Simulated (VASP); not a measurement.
Wanted: the native input for a VASP 6.6.1 run.

| Quantity | Value |
| --- | --- |
| Task | single point |
| Functional | PBEsol |
| Potentials or basis | VASP PAW PBE potentials, release 64 (Y_sv, Sc_sv, O) |
| Cutoff | 520 eV |
| k mesh | 6 × 6 × 2 |
| Occupations | gaussian, width 0.5 eV |
| Spin | no spin polarisation |
| Further INCAR settings | ALGO = Normal; EDIFF = 1e-06; NBANDS = 51 |

The structure of YScO3 lies in POSCAR:

```
YScO3
1.0
    3.5489900000      0.0000000000      0.0000000000
   -1.7744900000      3.0735100000      0.0000000000
    0.0000000000      0.0000000000     12.1973200000
Y Sc O
2 2 6
Direct
    0.0000000000      0.0000000000      0.5000000000
    0.0000000000      0.0000000000      0.0000000000
    0.6666700000      0.3333300000      0.7500000000
    0.3333300000      0.6666700000      0.2500000000
    0.6666700000      0.3333300000      0.5819100000
    0.6666700000      0.3333300000      0.9180900000
    0.0000000000      0.0000000000      0.7500000000
    0.0000000000      0.0000000000      0.2500000000
    0.3333300000      0.6666700000      0.4180900000
    0.3333300000      0.6666700000      0.0819100000
```

The cell comes from a database or a generator and needn't be the stable form of this composition.

One way to write it, as run:

INCAR

```
SYSTEM = YScO3
PREC = Accurate
ENCUT = 520
EDIFF = 1E-6
ISMEAR = 0
SIGMA = 0.5
LREAL = .FALSE.
LASPH = .TRUE.
NELM = 80
ALGO = Normal
ISIF = 2
LWAVE = .FALSE.
LCHARG = .TRUE.
GGA = PS
LELF = .TRUE.
LVHAR = .TRUE.
NBANDS = 51
```

KPOINTS

```
regular mesh
0
G
  6 6 2
  0 0 0
```

Potentials or basis: VASP PAW PBE potentials, release 64 (Y_sv, Sc_sv, O).

Launch:

```console
$ cat potpaw_PBE.64/Y_sv/POTCAR potpaw_PBE.64/Sc_sv/POTCAR potpaw_PBE.64/O/POTCAR > POTCAR
$ mpirun -np 1 vasp_std > vasp.out
```

Results of the run:

The pressure is 0.2 GPa and the band gap on the k mesh is 3.19 eV, direct.

Caveat: the PAW data sets were made with another functional, which shifts forces and pressure a little.

It took 2.3 min on 1 thread of Intel(R) Xeon(R) 6975P-C (Granite Rapids) (shared host), peak memory 0.35 GiB.
